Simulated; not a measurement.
Wanted: the native input for a run.

```yaml
Task: relaxation of cell and atoms
Functional: PBEsol
Potentials_or_basis: all-electron LAPW, scalar-relativistic
Basis_error_allowed: 0.002 eV/atom
k_mesh: 9 × 9 × 5
Occupations: fermi-dirac, width 0.05 eV
Spin: no spin polarisation
Target_pressure: 10 GPa
```

Crystal: CuO.

```xyz
4
Lattice="1.9910 -2.1536 0.0000 1.9910 2.1536 0.0000 0.0000 0.0000 5.1559" Properties=species:S:1:pos:R:3 pbc="T T T"
Cu    0.9955   -1.0768    0.0000
Cu    0.9955    1.0768    2.5780
O     1.9910    0.0000    1.2890
O     1.9910    0.0000    3.8669
```

Measurements of this composition are mostly on another form, of space group No. 15.

These files were run (other wordings do the same):

input.yaml

```yaml
crystal:
  lattice:
    - [1.990968, -2.15355, 0.0]
    - [1.990968, 2.15355, 0.0]
    - [0.0, 0.0, 5.155928]
  atoms:
    - { symbol: Cu, position: [0.5, 0.0, 0.0] }
    - { symbol: Cu, position: [0.0, 0.5, 0.5] }
    - { symbol: O, position: [0.5, 0.5, 0.25] }
    - { symbol: O, position: [0.5, 0.5, 0.75] }
kpoints:
  mp_grid: { grid: [9, 9, 5] }
scf:
  occupations: { method: fermi_dirac, width: 0.05 }
hamiltonian:
  xc: pbesol
  pseudopotentials: { kind: all_electron, lapw: { basis_error: 0.002 } }
output:
  forces: true
  stress: true
relax:
  f_tol: 0.02
  max_steps: 60
  cell: { p_target: 10 }
```

Potentials or basis: all-electron LAPW, scalar-relativistic.

Launch:

```bash
$ dft run input.yaml --threads 2 --pin off --max-ram 8192MiB --backend cpu --events-out ev --progress --plain --runs-dir out
```

Results of the run:

```yaml
Relaxed_volume: 10.04 Å³/atom
Relaxed_cell: a = 2.814 Å, b = 2.814 Å, c = 5.089 Å, α = 90.00°, β = 90.00°, γ = 95.08°
Space_group_after_relaxing_to_0.05_Å: Cccm (No. 66)
Energy_change_on_relaxing_the_enthalpy_is_what_falls: +10.3 meV/atom
Ionic_steps: 6
Pressure_after_relaxing: 10.0 GPa
```

Caveat: the run has no spin polarisation.

It took 77 s on 2 threads of Arm Neoverse V2, with other jobs on the host, peak memory 0.67 GiB.
